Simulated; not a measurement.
Stability of a relaxed cell of ScHg$_{3}$

Atoms and cell were relaxed at zero pressure (8.4 % in volume from the start). The relaxed cell:

```xyz
8
Lattice="6.4787 0.0000 0.0000 -3.2393 5.6107 0.0000 0.0000 0.0000 4.8838" Properties=species:S:1:pos:R:3 pbc="T T T"
Hg    3.2393    3.7080    1.2210
Hg   -1.5916    4.6593    3.6629
Hg    1.6478    0.9513    1.2210
Hg    0.0000    1.9027    3.6629
Hg    4.8309    0.9513    1.2210
Hg    1.5916    4.6593    3.6629
Sc    0.0000    3.7405    1.2210
Sc    3.2393    1.8702    3.6629
```

Space group P6_3/mmc (No. 194); conventional cell a = 6.479 Å, b = 6.479 Å, c = 4.884 Å, α = 90.00°, β = 90.00°, γ = 120.00°.

Computed with plane-wave PAW DFT: PBE, 420 eV cutoff, 6×6×7 Γ-centred mesh, fermi-dirac occupations of width 0.100 eV. Spin: none; no U, no spin-orbit coupling.

Question: Where does it lie against the elements?

Answer: -0.237 eV an atom at 0 K against the elements' lowest computed crystals and the free molecules of gases, with no empirical correction.

Question: Is it stable against splitting into other phases?

Answer: Among the phases that we computed and relaxed alike, the lowest mixture with other formulas is 50 % Hg + 50 % ScHg (shares of atoms). The cell lies 19 meV an atom below it, too near to call.

The start was: a database entry at a slightly scaled volume.

Caveats: differences under 20 meV an atom lie within the error of meshes and cutoff; the relaxation keeps the start's symmetry, so a distorted cell may lie lower; no spin-orbit coupling, which can move compounds of heavy elements by tens of meV.

The run behind this (8 atoms in its input) took 81 s on 2 threads of Arm Neoverse V2, with a peak memory of 0.69 GiB. The command was `dft run input.yaml --threads 2 --pin off --max-ram 2560MiB --backend cpu --events-out ev --progress --plain --runs-dir out`. The host was shared with other jobs. The program was a development build.
